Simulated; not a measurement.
**LiCl: a relaxation**

The task is a relaxation on LiCl. The structure is shown as the input types it.

The COD entry's cell or inner coordinates are ideal or old and differ from later refinements, so a difference from it is no clean test against experiment.

Method: DFT, PBEsol, PAW with the program's default frozen-core files, scalar-relativistic; relaxation of cell and atoms.

1 further run of the same task is left out (it didn't finish).

## (1) The system as given

It takes space group Fm-3m (No. 225, cubic). The conventional cell has a = 5.130 Å, b = 5.130 Å, c = 5.130 Å, α = 90.00°, β = 90.00°, γ = 90.00°. Around Li (site symmetry m-3m) lie 6 Cl at 2.56 Å. Cl (site symmetry m-3m) is surrounded by 6 Li at 2.56 Å.

Coordinates:

```
Li Cl
1.0
     0.00000    2.56477    2.56477
     2.56477    0.00000    2.56477
     2.56477    2.56477    0.00000
Li Cl
1 1
Cartesian
  0.0000 0.0000 0.0000
  2.5648 2.5648 2.5648
```

## (2) Input and run

File input.yaml:

```yaml
crystal:
  lattice:
    - [0.0, 2.56477, 2.56477]
    - [2.56477, 0.0, 2.56477]
    - [2.56477, 2.56477, 0.0]
  atoms:
    - { symbol: Li, position: [0.0, 0.0, 0.0] }
    - { symbol: Cl, position: [0.5, 0.5, 0.5] }
kpoints:
  mp_grid: { grid: [8, 7, 9] }
scf:
  occupations: { method: fixed }
  max_iter: 50
hamiltonian:
  xc: pbesol
  pseudopotentials: { kind: paw }
relax:
  f_tol: 0.002
  max_steps: 80
  cell: {}
output:
  forces: true
  stress: true
```

Started as:

```bash
$ dft run input.yaml --threads 2 --pin off --max-ram 5120MiB --backend cpu --events-out ev --progress --plain --runs-dir out
```

What happens when this is run?

The program finished normally, with warnings (symmetry narrowed by mesh). Its log warns: «crystal.symmetry: narrowed to the stabiliser of the k-point mesh — unitary ops 48 → 2; excluded 46 operations that carry a point of the 8×7×9 mesh (shift [0, 0 ...»

In the input, kpoints.mp_grid.grid is [8, 7, 9]. What could go wrong: uneven k-mesh. The run converged, but that does not make its result sound.

Run again and compare: set kpoints.mp_grid.grid to [14, 14, 14].

Timing: of two timed runs behind this (inputs of 2 atoms), the shorter took 6.8 s of wall time and the longer 7.7 s, on 2 threads of Intel Xeon Platinum 8259CL (Skylake/Cascade Lake). For example: PBEsol relaxation, 7.7 s. The hosts were shared, and the program was a development build.
